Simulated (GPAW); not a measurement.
SiO2:

```
CELL_PARAMETERS angstrom
4.23317 0.00000 0.00000
0.00000 4.23317 0.00000
0.00000 0.00000 2.69349
ATOMIC_POSITIONS crystal
Si 0.00000 0.00000 0.00000
Si 0.50000 0.50000 0.50000
O 0.80684 0.19316 0.50000
O 0.30684 0.30684 0.00000
O 0.19316 0.80684 0.50000
O 0.69316 0.69316 0.00000
```

The cell comes from a database or a generator and needn't be the stable form of this composition.

Base run:

- Program: GPAW 26.7.0
- Functional: r2SCAN
- Potentials or basis: GPAW PAW data sets (gpaw-data 1.2.1)
- Cutoff: 800 eV
- Basis: pw
- k mesh: 5 × 5 × 8
- Occupations: fermi-dirac, width 0.05 eV
- Spin: no spin polarisation

Its results: band gap on the k mesh 6.08 eV, direct; pressure -6.4 GPa; largest force 0.040 eV/Å.

Problem. The run is repeated on the same cell with these changes: functional from r2SCAN to PBE. What comes out?

Solution. Band gap on the k mesh 5.07 eV, direct; pressure 3.6 GPa; largest force 0.092 eV/Å.

r2SCAN gives the wider gap, since meta-GGAs in the generalised Kohn-Sham scheme recover part of the derivative discontinuity.

Caveats: the PAW data sets were made with another functional, which shifts forces and pressure a little (some runs).

Wall-clock times with 6 atoms in the input: PBE band structure, 1.9 min; r2SCAN band structure, 5.3 min. They ran on one thread of Arm Neoverse V1. This isn't a like-for-like benchmark. The hosts were shared with other jobs.
